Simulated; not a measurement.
The system is AlP.

```
P Al
1.0
     0.00000    2.72550    2.72550
     2.72550    0.00000    2.72550
     2.72550    2.72550    0.00000
P Al
1 1
Direct
  0.75000 0.75000 0.75000
  0.00000 0.00000 0.00000
```

* Program: an electronic-structure code
* Task: relaxation of cell and atoms
* Functional: PBE
* Potentials or basis: all-electron LAPW, scalar-relativistic
* Basis error allowed: 0.001 eV/atom
* k mesh: 8 × 8 × 8
* Occupations: fermi-dirac, width 0.05 eV
* Spin: no spin polarisation

At the start: volume 20.25 Å³/atom.

**Question.** Where does the relaxation end?

**Answer.** Over 4 steps the energy falls by 5.2 meV/atom and the volume is 20.87 Å³/atom (+3.1 %); space group F-43m (No. 216, to 0.05 Å).

The path:
| step | energy change (eV) | largest force (eV/Å) | volume (Å³) |
| --- | --- | --- | --- |
| 1 | 0.0000 | 0.0000 | 40.49 |
| 2 | -0.0096 | 0.0000 | 41.41 |
| 3 | -0.0103 | 0.0000 | 41.74 |
| 4 | -0.0103 | 0.0000 | 41.74 |

Final structure:
```
P Al
1.0
     0.00000    2.75311    2.75311
     2.75311    0.00000    2.75311
     2.75311    2.75311    0.00000
P Al
1 1
Cartesian
  4.1297 4.1297 4.1297
  0.0000 0.0000 0.0000
```

Time and hardware: the PBE cell relaxation behind this (2 atoms in its input) took 21 s of wall time on one thread of Intel Xeon at 2.5 GHz (Skylake/Cascade Lake), with a peak memory of 0.27 GiB. The host was shared, and the program was a development build.
